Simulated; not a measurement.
Runs of the program on BaAs2Ru2. The structure is tetragonal, space group I4/mmm (No. 139). The conventional cell has a = 4.171 Å, b = 4.171 Å, c = 12.425 Å, α = 90.00°, β = 90.00°, γ = 90.00°. Ba (site symmetry 4/mmm) has 8 As at 3.50 Å and 8 Ru at 3.74 Å as nearest neighbours. Around Ru (site symmetry -4m2) lie 4 As at 2.42 Å. As (site symmetry 4mm) is surrounded by 4 Ru at 2.42 Å. The cell is a database's computed one.

```tsv
level	gap on the mesh (eV)	pressure (GPa)	relaxed volume (Å³/atom)
RPBE+D3(BJ)	-	0.0	16.45
PBEsol+D3(BJ)	none	0.0	19.78
PBEsol+D4	none	0.0	20.24
RPBE+D4	-	0.0	(a)
```

Alike in all rows: task relaxation of cell and atoms; potentials or basis built-in PAW; no spin polarisation; cell relaxed; k mesh 9 × 9 × 9; cutoff (eV) 420; smearing fermi-dirac 0.05 eV.

Task: Estimate the missing entries.

Result: (a) 20.96.

Caveats: the plane-wave basis is chosen anew once the cell has moved, so the energies of steps on either side of that aren't comparable; the PAW data sets come from PBE, with cores solved anew for the run's functional, which leaves a small shift of forces and pressure; pairwise dispersion overbinds metals, which lowers pressure and volume (some runs); the volume moved by over 15 % (some runs).

A k mesh can miss the band edges, and the runs leave out spin-orbit coupling on As, Ba, Ru.

A gap of «none» marks a metal or a gap under the smearing width.

Runs at the PBE level aren't shown here.

Wall time of the runs with 5 atoms in the input: RPBE+D4 cell relaxation, 30 s; PBEsol+D4 cell relaxation, 35 s; PBEsol+D3(BJ) cell relaxation, 35 s; RPBE+D3(BJ) cell relaxation, 45 s. They ran on 2 threads of Intel Xeon 6975P-C (Granite Rapids). Each time covers all that its run computed. The hosts were shared, so the times are rough. The program was a development build.
